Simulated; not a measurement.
# Ta (P6_3/mmc): notebook

One crystal, Ta, is run at these levels: PBEsol; tasks: band structure, phonons, elastic constants.

Everything below comes from runs of the program. Logs are shortened: lines on timing, memory, paths and dates and some standing lists are left out, and cuts for length are marked.

**1. The structure**

It takes space group P6_3/mmc (No. 194, hexagonal). Conventional cell: a = 2.900 Å, b = 2.900 Å, c = 5.166 Å, α = 90.00°, β = 90.00°, γ = 120.00°. Ta (site symmetry -6m2) has 12 Ta at 2.90 to 3.08 Å as nearest neighbours.

This isn't the form of Ta at room conditions, which is bcc.

**2. Band structure, PBEsol, spin-orbit coupling, no magnetisation**

The input, input.yaml:

```yaml
crystal:
  lattice:
    - [2.9003720726, 0.0, 0.0]
    - [-1.4501860363, 2.5117958953, 0.0]
    - [0.0, 0.0, 5.166274]
  atoms:
    - { symbol: Ta, position: [0.3333333333, 0.6666666667, 0.25] }
    - { symbol: Ta, position: [0.6666666667, 0.3333333333, 0.75] }
hamiltonian:
  xc: pbesol
  pseudopotentials: { kind: paw_fr }
magnetization:
  noncollinear: true
  spin_orbit: true
kpoints:
  mp_grid: { grid: [11, 11, 5] }
  band_path:
    path:
      - [[0.0, 0.0, 0.0], [0.5, 0.0, 0.0], [0.3333333333, 0.3333333333, 0.0], [0.0, 0.0, 0.0], [0.0, 0.0, 0.5], [0.5, 0.0, 0.5], [0.3333333333, 0.3333333333, 0.5], [0.0, 0.0, 0.5]]
      - [[0.5, 0.0, 0.5], [0.5, 0.0, 0.0]]
      - [[0.3333333333, 0.3333333333, 0.0], [0.3333333333, 0.3333333333, 0.5]]
    npoints: 14
scf:
  occupations: { method: fermi_dirac, width: 0.05 }
  n_extra_bands: 6
output:
  forces: true
  stress: true
  eigenvalues: true
  fatbands: false
```

Potentials or basis: built-in PAW.

Command:

```
dft run input.yaml --threads 2 --pin off --max-ram 5632MiB --backend cpu --events-out ev --progress --plain --runs-dir out
```

Standard output:

```text
Warning: RAYON_NUM_THREADS=2 ignored (pool sized by the plan → 2); use --threads N
scf.n_extra_bands = 6 over 26 filled bands (N_el = 26.0): the run solves 32 bands
Engine: dft, x86_64-unknown-linux-gnu
Pseudopotentials: kind: paw_fr
Pseudopotential: Ta, paw_fr, valence charge 13, recommended cutoff 420 eV (normal), Ta.paw#standard-fr
Functional definition: PBEsol
  exchange = pbesol_x
  correlation = pbesol_c
non-collinear run that drives no moment, with spin-orbit: no starting moment large enough to seed its density (crystal.atoms[].spin), no starting occupations that ask for one, no magnetisation constraint and no magnetic field, so the semilocal B_xc is pinned to zero
Crystal: 2 atoms, lattice volume = 37.637 Å³
Basis set: ecut = 420 eV, 725 PW (Γ), exchange–correlation on 40×40×72 points (8 copies of the dense FFT grid, shifted against one another)
Bands: 32, of which v1, the nominal top of the filled ones, is band 26 counted from 1 (25 counted from 0)
Symmetry: 24 space group operations + 24 with time reversal
Magnetic group: BNS 194.264 (UNI 1494), of the structure as read, at distance tolerance 3.4e-5 Å
k-points: 48 of 605
Projection manifold: j_resolved (fully-relativistic pseudo-atomic orbitals)
Non-local potential: Ta, projectors of the file, l = 0: 3, l = 1: 4, l = 2: 4, l = 3: 2
PAW form: soft (Blöchl's): semilocal exchange-correlation on the pseudo side does not see the compensation charge
PAW frozen core: Ta, regenerated for the run's functional, and the local potential with it (the file was generated under x = pbe(κ = 0.804, μ = 0.2195149727645171), c = pbe(β = 0.06672455060314922))
PAW one-centre angular grid: Ta, 590 points (default); XC on 64 Gauss nodes
Initial density: superposition of atomic densities (chi_scale 0.1, normalization cell)
Initial wavefunctions: pseudopotential atomic-orbital guess
Functional: x = pbesol(κ = 0.804, μ = 0.12345679012345678), c = pbesol(β = 0.046)
SCF iter   1: F=—  HF=-19656.882511 eV  |F-HF|=—  |Δ(HF+E_count)|=         —  Δρ=4.35e-2  dr2=6.67e-1  dr2_m=0.00e0 (ungated)  ethr=3.10e-3  |M|=0.00e0 ∫|m|=0.00e0 μB  |m|>n=0.0e0 m-floor=0.0e0 τ_xc=0.0e0  β_m=0.30  ⟨swp⟩=5.4  Hψ=3727  notcnv=0
preconditioner: auto → Kerker (q_TF=auto, 2.565 Å⁻¹)  [metal: Δε(μ)=0.025 eV  Ē_g=4.089 eV  σ=0.050 eV  W_gap=0.12  n_scr=10 (ndim 8)  ℏωp=19.1 eV  f_vac=0.000  D(μ)=2.41/eV (n_scr^D=22)]
spin=Noncollinear: Kerker preconditioning applied to the charge; magnetization (m_x, m_y, m_z) channels mix plain (no charge-response kernel on spin).
SCF iter   2: F=—  HF=-19656.768582 eV  |F-HF|=—  |Δ(HF+E_count)|=   1.14e-1  Δρ=3.29e-2  dr2=3.71e-1  dr2_m=0.00e0 (ungated)  ethr=2.56e-3  |M|=0.00e0 ∫|m|=0.00e0 μB  |m|>n=0.0e0 m-floor=0.0e0 τ_xc=0.0e0  β_m=0.65  ⟨swp⟩=1.0  Hψ=961  notcnv=0
SCF iter   3: F=—  HF=-19656.646814 eV  |F-HF|=—  |Δ(HF+E_count)|=   1.22e-1  Δρ=3.29e-3  dr2=2.67e-3  dr2_m=0.00e0 (ungated)  ethr=1.43e-3  |M|=0.00e0 ∫|m|=0.00e0 μB  |m|>n=0.0e0 m-floor=0.0e0 τ_xc=0.0e0  β_m=0.81  ⟨swp⟩=3.8  Hψ=1534  notcnv=0  defer=2
SCF iter   4: F=—  HF=-19656.646100 eV  |F-HF|=—  |Δ(HF+E_count)|=   7.14e-4  Δρ=4.32e-4  dr2=3.42e-5  dr2_m=0.00e0 (ungated)  ethr=1.03e-5  |M|=0.00e0 ∫|m|=0.00e0 μB  |m|>n=0.0e0 m-floor=0.0e0 τ_xc=0.0e0  β_m=0.91  ⟨swp⟩=2.1  Hψ=977  notcnv=0  defer=2
SCF iter   5: F=—  HF=-19656.646102 eV  |F-HF|=—  |Δ(HF+E_count)|=   2.24e-6  Δρ=6.80e-5  dr2=9.23e-7  dr2_m=0.00e0 (ungated)  ethr=1.32e-7  |M|=0.00e0 ∫|m|=0.00e0 μB  |m|>n=0.0e0 m-floor=0.0e0 τ_xc=0.0e0  β_m=0.95  ⟨swp⟩=2.1  Hψ=1334  notcnv=0  defer=2
SCF iter   6: F=-19656.646102 eV  HF=-19656.646102 eV  |F-HF|=6.23e-9  |Δ(HF+E_count)|=   8.57e-9  Δρ=6.41e-6  dr2=1.43e-8  dr2_m=0.00e0 (ungated)  ethr=3.85e-10  |M|=0.00e0 ∫|m|=0.00e0 μB  |m|>n=0.0e0 m-floor=0.0e0 τ_xc=0.0e0  ⟨swp⟩=6.1  Hψ=3039  notcnv=0
SCF 1 converged in 6 iterations: F = -19656.646102 eV  dr2 = 1.43e-8
NSCF: frozen V_eff on 129 k-points
SCF converged after 6 iterations
Magnetization: |M| = 0.0000 μB,  M = (+0.0000, +0.0000, +0.0000) μB
Absolute magnetization: 0.0000 μB (∫|m|)
  site 0: m = (+0.0000, +0.0000, +0.0000) μB, |m| = 0.0000 μB  (R = 1.20 Å)
  site 1: m = (+0.0000, +0.0000, +0.0000) μB, |m| = 0.0000 μB  (R = 1.20 Å)
Free energy (F): -19656.646102 eV
Harris-Foulkes:  -19656.646102 eV  (|F-HF|=6.23e-9)
Internal energy: -19656.626695 eV  (E = F + TS)
E sigma→0 (E₀):  -19656.636399 eV
Entropy (-TS):   -0.019407 eV (-9.704 meV/atom)
Fermi energy:    17.960552 eV
--- Per-component energies (eV) ---
  E_band       = -239.028986
  E_kinetic    = 729.172349
  E_local      = -1158.512590  (includes V_loc(G=0)·N_el)
  E_nonlocal   = 27.989627
  E_hartree    = 398.284406
  E_xc         = -431.963822
  E_vxc        = -405.415451  (∫ρ·V_xc dr)
  E_paw        = -16582.620605  (= ΣΔE_a)
  E_vpaw       = -228.829862  (= ΣTr[D̂ρ^β])
  E_aug_tail   = 0.000292  (compensation charges beyond the density's cutoff)
  E_ewald      = -2639.413084
  E_core_change = 0.436732  (= ΣΔE_core)
  E_smearing   = -0.019407  (= −TS)
  E_closure    = 0.000000  (closes the sum)
  Σ components = -19656.646102   (vs F -19656.646102, Δ=0.00e0)
--- Forces (eV/Å), atoms counted from 1 ---
  atom   1  Ta    -0.00000000    -0.00000000     0.00000000
  atom   2  Ta     0.00000000     0.00000000     0.00000000
  max |Σ_I F_I| component: 1.73e-18 eV/Å
--- Stress (GPa, compression-positive) ---
       -7.729649      -0.000000       0.000000
       -0.000000      -7.729649       0.000000
        0.000000       0.000000      -6.916248
  P = ⅓ Tr σ = -7.4585 GPa (-74.585 kbar)
--- Band table (eV; the first three rows and the last of 48) ---
  k-point 0: bands = ["-49.3970", "-49.3970", "-49.3374", "-49.3374", "-22.1944", "-22.1944", "-21.9884", "-21.9884", "-13.7870", "-13.7870", "-13.0872", "-13.0872", "-13.0301", "-13.0301", "-12.9307", "-12.9307", "9.8374", "9.8374", "13.1011", "13.1011", "17.4135", "17.4135", "17.8109", "17.8109", "18.3333", "18.3333", "18.8507", "18.8507", "18.8611", "18.8611", "19.4346", "19.4346"]
  k-point 1: bands = ["-49.3913", "-49.3913", "-49.3431", "-49.3431", "-22.1744", "-22.1744", "-22.0077", "-22.0077", "-13.7250", "-13.7250", "-13.1593", "-13.1593", "-13.0207", "-13.0207", "-12.9403", "-12.9403", "10.1785", "10.1785", "12.9118", "12.9118", "17.2437", "17.2437", "17.3403", "17.3403", "18.3074", "18.3074", "18.7440", "18.7440", "18.7975", "18.7975", "19.2835", "19.2835"]
  k-point 2: bands = ["-49.3765", "-49.3765", "-49.3580", "-49.3580", "-22.1223", "-22.1223", "-22.0587", "-22.0587", "-13.5582", "-13.5582", "-13.3424", "-13.3424", "-12.9960", "-12.9960", "-12.9652", "-12.9652", "11.0889", "11.0889", "12.1918", "12.1918", "16.8206", "16.8206", "16.9051", "16.9051", "18.3337", "18.3337", "18.5046", "18.5046", "18.8016", "18.8016", "18.9922", "18.9922"]
  k-point 47: bands = ["-49.2725", "-49.2725", "-49.2706", "-49.2706", "-22.3467", "-22.3467", "-22.3412", "-22.3412", "-13.9574", "-13.9574", "-13.8557", "-13.8557", "-13.5670", "-13.5670", "-13.4621", "-13.4621", "15.1029", "15.1029", "15.4650", "15.4650", "16.1443", "16.1443", "16.3515", "16.3515", "17.1322", "17.1322", "17.4881", "17.4881", "19.3320", "19.3320", "20.0556", "20.0556"]
```

Wall time 8.5 s (2 threads of Intel Xeon 6975P-C (Granite Rapids), shared host); peak memory 0.46 GiB.

Results:

| Item | Value |
| --- | --- |
| Free energy | -19656.6461 eV |
| Pressure | -7.5 GPa |
| Band gap on the k mesh | none (metal or under the smearing width) |

Stress tensor (GPa, compression positive):
```
-7.73  0.00  0.00
 0.00 -7.73  0.00
 0.00  0.00 -6.92
```

Levels at the corners of the path, in eV from the Fermi level:
| point | band 22 | band 23 | band 24 | band 25 | band 26 | band 27 | band 28 | band 29 | band 30 | band 31 |
| --- | --- | --- | --- | --- | --- | --- | --- | --- | --- | --- |
| Γ | -0.55 | -0.15 | -0.15 | 0.37 | 0.37 | 0.89 | 0.89 | 0.90 | 0.90 | 1.47 |
| M | -3.30 | -0.47 | -0.47 | -0.39 | -0.39 | 0.40 | 0.40 | 1.01 | 1.01 | 5.53 |
| K | -1.74 | -1.66 | -1.66 | -0.62 | -0.62 | -0.49 | -0.49 | 1.12 | 1.12 | 3.93 |
| Γ | -0.55 | -0.15 | -0.15 | 0.37 | 0.37 | 0.89 | 0.89 | 0.90 | 0.90 | 1.47 |
| A | -1.16 | -1.16 | -1.16 | 0.44 | 0.44 | 0.44 | 0.44 | 0.91 | 0.91 | 0.91 |
| L | -2.26 | -2.26 | -2.26 | 1.39 | 1.39 | 1.39 | 1.39 | 2.65 | 2.65 | 2.65 |
| H | -2.07 | -1.82 | -1.82 | -0.78 | -0.78 | -0.46 | -0.46 | 1.44 | 1.44 | 1.68 |
| A | -1.16 | -1.16 | -1.16 | 0.44 | 0.44 | 0.44 | 0.44 | 0.91 | 0.91 | 0.91 |
| L | -2.26 | -2.26 | -2.26 | 1.39 | 1.39 | 1.39 | 1.39 | 2.65 | 2.65 | 2.65 |
| M | -3.30 | -0.47 | -0.47 | -0.39 | -0.39 | 0.40 | 0.40 | 1.01 | 1.01 | 5.53 |
| K | -1.74 | -1.66 | -1.66 | -0.62 | -0.62 | -0.49 | -0.49 | 1.12 | 1.12 | 3.93 |
| H | -2.07 | -1.82 | -1.82 | -0.78 | -0.78 | -0.46 | -0.46 | 1.44 | 1.44 | 1.68 |

Caveat: the PAW data sets come from PBE, with cores solved anew for the run's functional, which leaves a small shift of forces and pressure.

(Continued in part 2 of 2.)
